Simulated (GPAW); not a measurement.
Crystal: MoSe2.

```xyz
6
Lattice="3.2880 0.0000 0.0000 -1.6440 2.8475 0.0000 0.0000 0.0000 12.9000" Properties=species:S:1:pos:R:3 pbc="T T T"
Mo    1.6440    0.9492    9.6750
Mo    0.0000    1.8983    3.2250
Se    1.6440    0.9492    4.8375
Se    0.0000    1.8983   11.2875
Se    1.6440    0.9492    1.6125
Se    0.0000    1.8983    8.0625
```

```yaml
Program: GPAW 26.7.0
Task: relaxation of cell and atoms
Functional: LDA
Potentials_or_basis: the program's PAW data sets (release 1.2.1) made for this functional
Cutoff: 600 eV
Basis: pw
k_mesh: 6 × 6 × 2
Occupations: fermi-dirac, width 0.05 eV
Spin: no spin polarisation
```

At the start: pressure 0.3 GPa; volume 20.13 Å³/atom.

Where does the relaxation end?

Over 29 steps the energy falls by 10.7 meV/atom and the volume is 19.55 Å³/atom (-2.9 %); space group P6_3/mmc (No. 194, to 0.05 Å).

The path:
```csv
step,energy change (eV),largest force (eV/Å),pressure (GPa),volume (Å³)
1,0.0000,0.5495,0.27,120.78
2,-0.0133,0.4319,-0.25,120.80
3,-0.0300,0.2307,-1.12,120.79
4,-0.0400,0.0041,-2.04,120.68
5,-0.0427,0.1707,-2.60,120.33
6,-0.0438,0.1575,-2.51,120.28
7,-0.0457,0.1317,-2.34,120.18
8,-0.0481,0.0950,-2.10,120.04
9,-0.0507,0.0495,-1.79,119.86
10,-0.0530,0.0013,-1.44,119.65
11,-0.0548,0.0529,-1.06,119.40
12,-0.0560,0.0991,-0.70,119.14
13,-0.0570,0.1370,-0.36,118.86
14,-0.0580,0.1589,-0.08,118.55
15,-0.0594,0.1584,0.11,118.25
16,-0.0612,0.1308,0.16,117.95
17,-0.0629,0.0751,0.07,117.68
18,-0.0636,0.0029,-0.13,117.41
19,-0.0636,0.0022,-0.13,117.41
20,-0.0636,0.0008,-0.12,117.40
21,-0.0636,0.0013,-0.12,117.40
22,-0.0637,0.0038,-0.10,117.39
23,-0.0637,0.0066,-0.09,117.38
24,-0.0638,0.0096,-0.08,117.37
25,-0.0639,0.0126,-0.07,117.36
26,-0.0640,0.0155,-0.06,117.35
27,-0.0641,0.0180,-0.05,117.33
28,-0.0642,0.0198,-0.05,117.32
29,-0.0644,0.0204,-0.06,117.30
```

Final structure:
```
CELL_PARAMETERS angstrom
3.24364 0.00000 0.00000
-1.62182 2.80907 0.00000
0.00000 0.00000 12.87356
ATOMIC_POSITIONS crystal
Mo 0.66667 0.33333 0.75000
Mo 0.33333 0.66667 0.25000
Se 0.66667 0.33333 0.37872
Se 0.33333 0.66667 0.87872
Se 0.66667 0.33333 0.12128
Se 0.33333 0.66667 0.62128
```

Caveat: the k mesh is coarse; the real-space grid changes only in steps as the cell moves.

Run time: the LDA cell relaxation behind this (6 atoms in its input) needed 10 min of wall time on one thread of Intel Xeon 6975P-C (Granite Rapids). The host was shared with other jobs, which can slow a run.
